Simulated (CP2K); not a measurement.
Runs of CP2K 2026.2 on TaS2. The structure is trigonal, space group R3m (No. 160). The conventional cell has a = 3.338 Å, b = 3.338 Å, c = 18.985 Å, α = 90.00°, β = 90.00°, γ = 120.00°. Ta (site symmetry 3m) is surrounded by 6 S at 2.47 Å. Around S (site symmetry 3m) lie 3 Ta at 2.47 Å. S (site symmetry 3m) has 3 Ta at 2.47 Å as nearest neighbours. Measurements of this composition are mostly on another form, of space group No. 194.

| task | level | points a segment of the path (NPOINTS) | bands added on the path | cutoff of the non-local correlation (Ry) | gap on the mesh (eV) | pressure (GPa) | largest force (eV/Å) |
| --- | --- | --- | --- | --- | --- | --- | --- |
| band structure | LDA | 8 | 4 | - | none | -4.1 | 0.07 |
| band structure | PBEsol | 8 | 4 | - | none | (a) | 0.01 |
| band structure | r2SCAN | 8 | 4 | - | none | -0.4 | 0.03 |
| single point | WC | - | - | - | none | (b) | 0.03 |
| single point | rev-vdW-DF2 | - | - | 150 Ry | none | -0.4 | 0.29 |

Alike in all rows: potentials or basis POTENTIAL_UZH Ta GTH-PBE-q13, S GTH-PBE-q6; TZVP-MOLOPT-PBE-GTH basis; no spin polarisation; cell as given; k mesh 9 × 9 × 9; smearing fermi-dirac 0.05 eV.

**Question.** Estimate the missing entries.

**Answer.** (a) -2.6; (b) -2.2.

Caveats: the potentials were made for another functional, which shifts forces and pressure; the basis of atomic orbitals isn't converged, which shifts pressures, moduli and gaps; spin-orbit coupling is left out, which moves the levels of the heavy elements (some runs).

A k mesh can miss the band edges, and the runs leave out spin-orbit coupling on Ta.

A gap of «none» marks a metal or a gap under the smearing width.

Runs at the PBE level aren't shown here.

Wall time of the runs with 3 atoms in the input: LDA band structure, 95 s; WC single point, 98 s; PBEsol band structure, 99 s; rev-vdW-DF2 single point, 1.7 min; r2SCAN band structure, 3.4 min. They ran on one thread of Arm Neoverse V2. Launch command of the longest: `OMP_NUM_THREADS=1 cp2k.psmp -i tas2_bands.inp -o tas2_bands.out`. The times give a sense of scale, and aren't a controlled comparison. The hosts were shared with other jobs.
